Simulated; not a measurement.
# LiF: the change of energy above lowest point with volume scale

Results calculated with an electronic-structure code, not measured. Free energy against uniform scaling of the volume at fixed shape and fractions; periodic cell, basis, potentials, k mesh and filling as listed.

The cell before it is scaled or strained (space group Pm-3m, No. 221):
```
LiF
1.0
      2.5680     0.0000     0.0000
      0.0000     2.5680     0.0000
      0.0000     0.0000     2.5680
Li F
1 1
Direct
  0.00000 0.00000 0.00000
  0.50000 0.50000 0.50000
```

Settings of every row: functional PBEsol; dispersion none; potentials PAW; wave cutoff 462.59 eV; density cutoff 1850.4 eV; k mesh 8x8x8; k shift 0x0x0; occupations fixed; smearing width 0 eV; spin none.

Limits: the cell comes from a prototype or a list of computed structures and needn't be the stable phase.

| row | volume scale | V (Å³/atom) | energy above lowest point (meV/atom) |
| --- | --- | --- | --- |
| 1 | 0.9406 | 7.965 | 0 |
| 2 | 0.9703 | 8.216 | ? |
| 3 | 1 | 8.467 | 4.9 |
| 4 | 1.0297 | 8.719 | 11.6 |
| 5 | 1.0594 | 8.97 | 20.7 |

Question: what energy above lowest point should row 2 give?

Worked fit of energy above lowest point. Take u = (V_r/V)^(2/3) − 1 with V_r = 8.593 Å³ an atom, which is twice the finite (Eulerian) strain; such expansions in the strain, on which the Birch-Murnaghan equation of state is built, carry the rest volume and the bulk modulus. The shown rows have u = 0.0519, 0.0099, -0.00966, -0.02822. Least squares give energy above lowest point = 7.94 − 346.5 × u + 3729 × u² meV/atom; a straight line predicts inner rows, each left out in turn, worse (root mean square 3.6 against 0.07 meV/atom). All shown rows lie on it to the printed digit. Its lowest point lies at u = 0.0465, or V = 8.027 Å³ an atom, and the curvature there gives the bulk modulus at fixed shape and fractions, B = (4/9)(1 + u)² E″(u)/V = 72.4 GPa. The withheld row has u = 0.03036, so the fit gives 7.94 − 346.5 × (0.03036) + 3729 × (0.03036)² = 0.9 meV/atom.

The calculation gave 0.8 meV/atom. The fit lies 0.1 meV/atom (12 % of the value, 0.48 % of the column's range) above it, one unit of the last digit.

Run times: 5 timed runs behind this (inputs of 2 atoms) took 0.28 to 0.34 s of wall time each (median 0.28 s), on one thread of Arm Neoverse V2. The hosts were shared, so the times are rough. The program was a development build.
